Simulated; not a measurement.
**TaRu: energy along a strain**

TaRu, Cmmm, a = 3.308 Å, b = 4.683 Å, c = 4.162 Å (as given, not relaxed at this level: -8.7 GPa). The structure is a Materials Project entry; whether it is the stable form wasn't checked. The program: PBEsol, PAW, 420 eV, Γ-centred 18×18×12 mesh on 2 atoms, Gaussian smearing 0.15 eV; no spin polarisation. Cell vectors (Å): 1.654 -2.342 0.000; 1.654 2.342 0.000; 0.000 0.000 4.162. The cell is strained by x per cent times the pattern (0 0 0 1 0 0) in the order xx yy zz yz xz xy (engineering shears), with fractional coordinates held. y is the free energy over the start, V0 = 16.122 Å³/atom. Symmetry makes y even in x.

| x (%) | y (meV/atom) |
| --- | --- |
| -6.00 | ? |
| -3.00 | 2.77 |
| 0.00 | 0.00 |
| 1.50 | 0.70 |
| 2.25 | 1.56 |
| 3.75 | 4.32 |
| 4.50 | 6.20 |
| 5.25 | 8.40 |

Q: Fit y = c2 x² + c4 x⁴ to the other rows, get the stiffness along the pattern, and predict the missing energy.

A: Least squares on the rows shown. y = 0.3096 x² − 0.0001739 x⁴. The clamped-ion stiffness p·C·p = 2 × 3.096 eV × 160.2 / 16.122 Å³ = 62 GPa, which is C44 in these axes (second derivative at the start, which stands under stress). At x = -6.00 the fit asked for gives 10.92 meV/atom. The run gave 10.92 meV/atom, the same to the digits shown.

Spin–orbit coupling is left out, which can shift energies with elements as heavy as these.

Timing: 8 of the runs behind this (PBEsol single point; inputs of 2 atoms) took 46 to 70 s of wall time each (median 68 s), on one thread of Intel Xeon at 2.5 GHz (Skylake/Cascade Lake). Launch command: `dft run input.yaml --threads 1 --pin off --max-ram 2560MiB --backend cpu --events-out ev --progress --plain --runs-dir out`. The hosts were shared, and the program was a development build.
